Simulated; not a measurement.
Runs of the program on GaN. The structure is cubic, space group Fm-3m (No. 225). The conventional cell has a = 4.270 Å, b = 4.270 Å, c = 4.270 Å, α = 90.00°, β = 90.00°, γ = 90.00°. Ga (site symmetry m-3m) has 6 N at 2.14 Å as nearest neighbours. N (site symmetry m-3m) has 6 Ga at 2.14 Å as nearest neighbours. Measurements of this composition are mostly on another form, of space group No. 186.

```tsv
task	level	potentials or basis	k mesh	cutoff (eV)	smearing	basis error allowed	mesh quality	gap on the mesh (eV)	pressure (GPa)	V0 of scaled cells (Å³/atom)	B0 (GPa)
band structure	LDA	all-electron LAPW, scalar-relativistic	11 × 11 × 11	347	fermi-dirac 0.05 eV	0.001 eV/atom	not flagged	0.34	(d)	-	-
single point	PBE	all-electron PAW datasets made for the crystal	6 × 6 × 6	380	fermi-dirac 0.05 eV	-	coarse	0.39	-0.4	-	-
band structure	PBE	all-electron LAPW, scalar-relativistic	11 × 11 × 11	347	fermi-dirac 0.05 eV	0.001 eV/atom	not flagged	0.55	-0.3	-	-
band structure	r2SCAN	all-electron LAPW, scalar-relativistic	11 × 11 × 11	347	fermi-dirac 0.05 eV	0.001 eV/atom	not flagged	1.07	-8.3	-	-
single point	HSE06	all-electron PAW datasets made for the crystal	6 × 6 × 6	430	fermi-dirac 0.05 eV	-	coarse	1.63	(c)	-	-
dielectric tensor	PBE	all-electron PAW datasets made for the crystal	11 × 11 × 11	430	fixed	-	not flagged	0.55	-	-	-
single point	PBE	all-electron LAPW, scalar-relativistic	7 × 7 × 7	347	fermi-dirac 0.03 eV	0.001 eV/atom	not flagged	0.82	-0.4	-	-
single point	PBE0	all-electron PAW datasets made for the crystal	6 × 6 × 6	430	fermi-dirac 0.05 eV	-	coarse	2.33	(a)	-	-
equation of state	PBEsol	all-electron LAPW, scalar-relativistic	11 × 11 × 11	-	fermi-dirac 0.05 eV	0.001 eV/atom	not flagged	-	-	9.39	233
band structure	PBEsol	all-electron LAPW, scalar-relativistic	11 × 11 × 11	347	fermi-dirac 0.05 eV	0.001 eV/atom	not flagged	0.47	-7.6	-	-
equation of state	r2SCAN	all-electron LAPW, scalar-relativistic	11 × 11 × 11	-	fermi-dirac 0.05 eV	0.001 eV/atom	not flagged	-	-	(b)	244
```

Alike in all rows: no spin polarisation; cell as given.

Fill in the values left out.

(a) -10.1; (b) 9.38; (c) -9.8; (d) -13.5.

Caveats: some runs use coarse meshes; the mesh misses the band edges, which the band path finds closer together (some runs); an odd mesh through Γ misses points on the zone boundary, where band edges often lie (some runs); the gap is small at this level, which inflates the dielectric constant (some runs).

A k mesh can miss the band edges, and the runs leave out spin-orbit coupling on Ga.

The runs don't all hold the same shells in valence.

Timing: 11 timed runs behind this (inputs of 2 atoms) took 3.9 s to 2.2 min of wall time each (median 16 s), on one thread of Arm Neoverse V1. Of these: PBE single point (2 runs), 3.9 to 4.5 s each; PBE band structure, 13 s; PBEsol band structure, 13 s; PBEsol equation of state, 74 s; r2SCAN equation of state, 96 s; PBE0 single point, 2 min. Launch command of the longest: `dft run input.yaml --threads 1 --pin off --max-ram 3072MiB --backend cpu --events-out ev --progress --plain --runs-dir out`. The times give a sense of scale, and aren't a controlled comparison. The hosts were shared, and the program was a development build.
